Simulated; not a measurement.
CaF2: the effect of functional

CaF2:

```xyz
3
Lattice="3.7496 0.0000 0.0000 0.0000 3.7496 0.0000 0.0000 0.0000 3.0229" Properties=species:S:1:pos:R:3 pbc="T T T"
Ca    0.0000    0.0000    1.5114
F     1.8748    0.0000    0.0000
F     0.0000    1.8748    0.0000
```

The cell comes from a database or a generator and needn't be the stable form of this composition.

Alike in all runs:

* Program: an electronic-structure code
* Task: band structure
* Potentials or basis: all-electron LAPW, scalar-relativistic
* Basis error allowed: 0.002 eV/atom
* k mesh: 7 × 7 × 9
* Occupations: fermi-dirac, width 0.05 eV
* Spin: no spin polarisation

```tsv
functional	cutoff	gap on the mesh (eV)	pressure (GPa)
PBEsol	232 eV (chosen from the basis error)	5.10	-3.9
LDA	231 eV (chosen from the basis error)	4.96	-8.1
r2SCAN	232 eV (chosen from the basis error)	?	?
```

**Question.** What does the run with functional r2SCAN give?

**Answer.** gap on the mesh 5.87 eV; pressure -3.4 GPa.

A k mesh can miss the band edges.

Wall time of the runs with 3 atoms in the input: LDA band structure, 6.3 s; PBEsol band structure, 6.5 s; r2SCAN band structure, 8.3 s. They ran on 2 threads of Arm Neoverse V2. The times give a sense of scale, and aren't a controlled comparison. The hosts were shared with other jobs. The program was a development build.
